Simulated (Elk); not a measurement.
## CrAgS₂ (R3m): Fourier components of the computed spin density

```yaml
crystal:
  lattice:
    - [1.74870, 1.00961, 6.82700]
    - [-1.74870, 1.00961, 6.82700]
    - [0.00000, -2.01922, 6.82700]
  atoms:
    - { symbol: Cr, position: [0.00000, 0.00000, 0.00000] }
    - { symbol: Ag, position: [0.15600, 0.15600, 0.15600] }
    - { symbol: S, position: [0.27130, 0.27130, 0.27130] }
    - { symbol: S, position: [0.73410, 0.73410, 0.73410] }
```

The source of the geometry is a measured structure from COD (the entry's cell lengths or inner coordinates differ somewhat from later room-temperature determinations); atoms and cell stay fixed.

Settings: LDA, 10×10×10 k mesh, Fermi–Dirac smearing of 0.08 eV. Elk is version 11.2.3 with local patches, all-electron APW+lo. Site moments are integrated in spheres about the atoms. Seed fields start moments on Cr1↑.

Site moments (μB): Cr1 2.63, Ag2 0.01, S3 -0.05, S4 -0.01. Cell moment 2.99 μB.

F_M is the Fourier component of the spin density over the cell (no orbital part, no thermal factor), F_c that of the electron density; indices refer to the reciprocal vectors of the cell shown.

| h k l | equivalent reflections | sin θ/λ (1/Å) | size of F_M (μB/cell) | size of F_c (e/cell) |
| --- | --- | --- | --- | --- |
| 0 0 0 | 1 | 0.000 | 2.990 | 103.00 |
| 1 1 1 | 2 | 0.073 | 2.716 | 14.80 |
| -2 -2 -2 | 2 | 0.146 | 2.300 | 42.48 |
| 0 0 -1 | 6 | 0.167 | 2.076 | 50.90 |
| 0 1 1 | 6 | 0.172 | 2.053 | 40.84 |
| -1 -1 -2 | 6 | 0.192 | 1.785 | 28.01 |
| -1 -2 -2 | 6 | 0.205 | ? | 40.08 |
| 3 3 3 | 2 | 0.220 | 1.687 | 36.20 |
| 2 2 3 | 6 | 0.238 | 1.339 | 65.05 |
| -2 -3 -3 | 6 | 0.256 | 1.328 | 45.86 |
| 1 -1 0 | 6 | 0.286 | 1.102 | 66.73 |
| 4 4 4 | 2 | 0.293 | 1.141 | 46.61 |
| -3 -4 -3 | 6 | 0.295 | 0.991 | 25.95 |
| 2 0 1 | 12 | 0.295 | 1.019 | 12.77 |
| -3 -4 -4 | 6 | 0.315 | 0.939 | 36.87 |
| 3 1 2 | 12 | 0.321 | 0.854 | 32.68 |
| 1 -1 1 | 6 | 0.331 | ? | 38.62 |
| 2 0 0 | 6 | 0.334 | 0.786 | 31.31 |
| 0 -2 -2 | 6 | 0.344 | 0.826 | 21.40 |
| -3 -1 -1 | 6 | 0.352 | 0.680 | 31.63 |
| -4 -5 -4 | 6 | 0.358 | 0.725 | 26.38 |
| 4 3 2 | 12 | 0.361 | 0.676 | 29.05 |
| -5 -5 -5 | 2 | 0.366 | 0.774 | 31.56 |
| 3 3 1 | 6 | 0.372 | ? | 51.84 |
| 5 5 4 | 6 | 0.380 | 0.672 | 36.69 |
| 2 4 2 | 6 | 0.384 | 0.511 | 37.30 |

Question: What belongs in the row "3 3 1", column "size of F_M (μB/cell)"?

Answer: 0.713.

Question: What belongs in the row "1 -1 1", column "size of F_M (μB/cell)"?

Answer: 0.847.

Question: Give the missing entry: row "-1 -2 -2", column "size of F_M (μB/cell)".

Answer: 1.767.

Question: One atom carries nearly all of the moment. What form factor |F_M|/|F_M(000)| does (-1 -1 -2) give?

Answer: 0.60 at sin θ/λ = 0.192 1/Å.

Elk makes no search for lower states. These are results for the start and cell typed. The real compound can order otherwise, in a larger cell, or not at all, since semilocal functionals without spin fluctuations often overstate magnetism; near a collapse of the moment, mesh and smearing move it by tens of per cent.

The Elk run behind this (4 atoms in its input) took 18 min (wall time) on 2 threads of Arm Neoverse V1. The command was `OMP_NUM_THREADS=2 elk`. The host was shared with other jobs, which can slow a run.
